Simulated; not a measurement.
Forms of Ta3Ge: one energy to predict

Theory: DFT PBE, scalar-relativistic, plane waves, PAW. Settings: cutoff 420 eV, Γ-centred meshes spaced at most about 0.3 Å⁻¹, and about 0.25 Å⁻¹ or finer for metals (2π included), Gaussian smearing. No spin polarisation.

These are static total energies at zero pressure. Rows are sorted by volume; energies count from the lowest form computed. Coordination counts Ta atoms around Ge (those within 1.25 times the shortest such distance or 1.15 times the sum of covalent radii; a plus sign parts nearer from farther groups). The table shows 5 of 7 forms computed.

```
row                      form             source  atoms  coordination  V (Å³/atom)  gap on mesh (eV)  ΔE (meV/atom)
  1           A15 type, Pm-3n           invented      8         Ge 12         17.3                 0            127
  2                    P4/mmm           invented      4         Ge 12         17.3                 0              ?
  3  Cu3Au (L1_2) type, Pm-3m           invented      4         Ge 12         17.4                 0            210
  4   BiF3 (D0_3) type, Fm-3m           invented      4        Ge 8+6         17.4                 0            384
  5                    P4_2/n  Materials Project     32          Ge 9         17.5                 0              0
```

The cell of row 2:

```
Ta Ge
1.0
     4.37506    0.00000    0.00000
     0.00000    4.37506    0.00000
     0.00000    0.00000    3.62277
Ta Ge
3 1
Cartesian
  0.0000 2.1875 1.8114
  2.1875 0.0000 1.8114
  2.1875 2.1875 0.0000
  0.0000 0.0000 0.0000
```

Question: How far above the lowest form does the open row lie?

Answer: 182 meV/atom, which puts it above row 1 and below row 3. Counting Ta atoms around Ge, row 2 has Ge 12 and the lowest form (row 5) has Ge 9.

Materials Project cells can be hypothetical, and an observed structure of this formula, if there is one, may be missing.

The k mesh leaves some 4 meV/atom of noise in the energy of each metallic cell. Spin–orbit coupling, which can matter for Ta, is left out. Cells relaxed within their symmetry can be saddle points. Some candidate types were left out of the draw beforehand, so a known form may be missing.
